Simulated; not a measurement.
**Response of BAs to small distortions**

```
CELL_PARAMETERS angstrom
0.00000 2.40963 2.40963
2.40963 0.00000 2.40963
2.40963 2.40963 0.00000
ATOMIC_POSITIONS crystal
B 0.75000 0.75000 0.75000
As 0.00000 0.00000 0.00000
```

Atom numbers follow the list: B1, As2.

Conventional cell: a = 4.819 Å, b = 4.819 Å, c = 4.819 Å, α = 90.00°, β = 90.00°, γ = 90.00°. B (atom 1) has 4 As at 2.09 Å as nearest neighbours. As (atom 2) is surrounded by 4 B at 2.09 Å.

Structure from Materials Project entry mp-10044 (possibly hypothetical), not relaxed further.

Method: DFT, LDA, all-electron PAW with datasets made for the crystal, scalar-relativistic.

Settings: a Γ-centred 11×11×11 k mesh, Fermi–Dirac smearing of 0.01 eV, cutoff 240 eV (chosen by the program for this cell), no spin polarisation.

The unchanged cell is at -7.19 GPa.

Semilocal functionals give too small gaps.

x, y and z are the Cartesian axes of the cell as listed; fractional coordinates follow a strain, and an engineering shear is twice the off-diagonal strain component.

Vzz stands for the principal value of largest size of the field-gradient tensor, whatever its axis.

(1) One change gave: energy change +4 meV/atom; stress change (xx, yy, zz, yz, xz, xy) 0.12, 0.12, 0.12, -2.21, -2.21, -2.21 GPa, compression positive; change of the force on As2 (-0.071, -0.071, -0.071) eV/Å; Vzz in 10²¹ V/m²: B1 0 → 0.16 (η = 0.00), As2 0 → 1.74 (η = 0.00); gap on the k mesh 1.18 → 1.16 eV. Which change was it?
A. equal xy, yz and zx engineering shear strains of +1.5 %
B. atom 2 (As) moved by (0.0000, 0.0000, 0.1200) Å
C. z strained by +3 % at fixed volume

Answers

(1) A. For z strained by +3 % at fixed volume: energy change +12 meV/atom; stress change (xx, yy, zz, yz, xz, xy) 3.20, 3.20, -6.40, 0.00, 0.00, 0.00 GPa, compression positive; Vzz in 10²¹ V/m²: B1 0 → 0.04 (η = 0.00), As2 0 → 0.61 (η = 0.00); gap on the k mesh 1.18 → 0.86 eV. For atom 2 (As) moved by (0.0000, 0.0000, 0.1200) Å: energy change +54 meV/atom; stress change (xx, yy, zz, yz, xz, xy) 1.20, 1.20, 0.18, 0.00, 0.00, -3.78 GPa, compression positive; change of the force on As2 (0.000, 0.000, -1.799) eV/Å; Vzz in 10²¹ V/m²: B1 0 → -0.22 (η = 0.74), As2 0 → -2.78 (η = 0.74); gap on the k mesh 1.18 → 0.20 eV.

Run times: 4 timed runs behind this (inputs of 2 atoms) needed 9.1 to 15 s of wall time each, on one thread of Arm Neoverse V1. Launch command: `dft run input.yaml --threads 1 --pin off --max-ram 2048MiB --backend cpu --events-out ev --progress --plain --runs-dir out`. The hosts were shared, so the times are rough. The program was a development build.
